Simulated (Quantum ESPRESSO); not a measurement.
## InP in Quantum ESPRESSO: the effect of exact exchange

The system is InP.

```
In P
1.0
     4.16811    0.00000    0.00000
    -2.08406    3.60969    0.00000
     0.00000    0.00000    6.83999
In P
2 2
Direct
  0.33333 0.66667 0.00020
  0.66667 0.33333 0.50020
  0.33333 0.66667 0.37480
  0.66667 0.33333 0.87480
```

Measurements of this composition are mostly on another form, of space group No. 216.

Alike in all runs:

| Property | Result |
| --- | --- |
| Program | Quantum ESPRESSO 7.5 |
| Task | single point |
| Functional | r2SCAN-X |
| Potentials or basis | SG15 PBE 1.2 |
| Cutoff | 952 eV |
| Density cutoff | 3810 eV |
| k mesh | 2 × 2 × 1 |
| Occupations | fixed |
| Spin | no spin polarisation |

```tsv
exact exchange	gap on the mesh (eV)
0.05	0.96
0.1	1.27
0.15	1.58
0.25	2.20
0.35	?
0.5	3.69
```

Question: What does the run with exact exchange 0.35 give?

Answer: gap on the mesh 2.79 eV.

Worked out: A straight line through the other rows of the gap on the mesh, of slope 6.06 eV per unit of exact exchange, gives 2.79 eV, against the run's 2.79.

Caveats: all runs use coarse meshes; the mesh is coarse for exact exchange, which widens gaps; spin-orbit coupling is left out, which moves the levels of the heavy elements.

Timing: 6 timed runs behind this (r2SCAN-X single point; inputs of 4 atoms) needed 71 s to 1.9 min of wall time each (median 81 s), on 2 MPI ranks of Arm Neoverse V1. Launch command of the longest: `OMP_NUM_THREADS=1 mpirun -n 2 pw.x -in pw.in > pw.out`. The hosts were shared with other jobs.
